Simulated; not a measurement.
CoPd, 2 atoms in the cell. It takes space group R-3m (No. 166, trigonal). Conventional cell: a = 2.692 Å, b = 2.692 Å, c = 12.882 Å, α = 90.00°, β = 90.00°, γ = 120.00°. Pd (site symmetry -3m) is surrounded by 6 Co at 2.65 Å and 6 Pd at 2.69 Å. Co (site symmetry -3m) is surrounded by 6 Pd at 2.65 Å and 6 Co at 2.69 Å. The cell comes from a database or a generator and needn't be the stable form of this composition.

```yaml
Program: an electronic-structure code
Task: single point
Functional: PBEsol
Potentials_or_basis: built-in PAW
Cutoff: "420 eV (not typed: the program's choice for these potentials)"
k_mesh: 10 × 10 × 10
Occupations: fermi-dirac, width 0.05 eV
Spin: collinear spin, ferromagnetic start
Starting_moments: "[0.0, 4.0] μB"
Fixed_moment: 4 μB
```

Potentials or basis: built-in PAW.

The run is started by

```bash
$ dft run input.yaml --threads 2 --pin off --max-ram 5632MiB --backend cpu --events-out ev --progress --plain --runs-dir out
```

Hardware: 2 threads of Intel(R) Xeon(R) Platinum 8488C (Sapphire Rapids) (shared host).

Question: Estimate the wall time of this run.

Answer: Run time: 3.6 s on 2 threads of Intel(R) Xeon(R) Platinum 8488C (Sapphire Rapids), on a shared host, peak memory 0.46 GiB. Counts: scf iterations 12, plane waves 537, k points 116, bands 24.
